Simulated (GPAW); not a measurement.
MnAlGe:

```
Ge Mn Al
1.0
     3.91400    0.00000    0.00000
     0.00000    3.91400    0.00000
     0.00000    0.00000    5.93300
Ge Mn Al
2 2 2
Direct
  0.00000 0.50000 0.72000
  0.50000 0.00000 0.28000
  0.50000 0.50000 0.00000
  0.00000 0.00000 0.00000
  0.00000 0.50000 0.27300
  0.50000 0.00000 0.72700
```

Base run:

```yaml
Program: GPAW 26.7.0
Functional: PBEsol
Potentials_or_basis: PAW data sets generated in the run's folder for this functional
Cutoff: 600 eV
Basis: pw
k_mesh: 5 × 5 × 3
Occupations: fermi-dirac, width 0.05 eV
Spin: collinear spin, ferromagnetic start
Starting_moments: "[0.0, 0.0, 4.0, 4.0, 0.0, 0.0] μB"
```

Its results: pressure -5.3 GPa; net moment 3.29 μB per cell; site moments Ge -0.03; Mn +1.68; Al -0.02 μB; largest force 0.680 eV/Å.

Q: The run is repeated on the same cell with these changes: functional from PBEsol to LDA; potentials or basis from PAW data sets generated in the run's folder for this functional to the program's PAW data sets (release 1.2.1) made for this functional. What comes out?

A: Pressure -9.2 GPa; net moment 3.27 μB per cell; site moments Ge -0.03; Mn +1.63; Al -0.02 μB; largest force 0.448 eV/Å.

Wall-clock times with 6 atoms in the input: LDA band structure, 5.6 min; PBEsol band structure, 5.8 min. They ran on one thread of Arm Neoverse V2. Each time covers all that its run computed. The hosts were shared, so the times are rough.
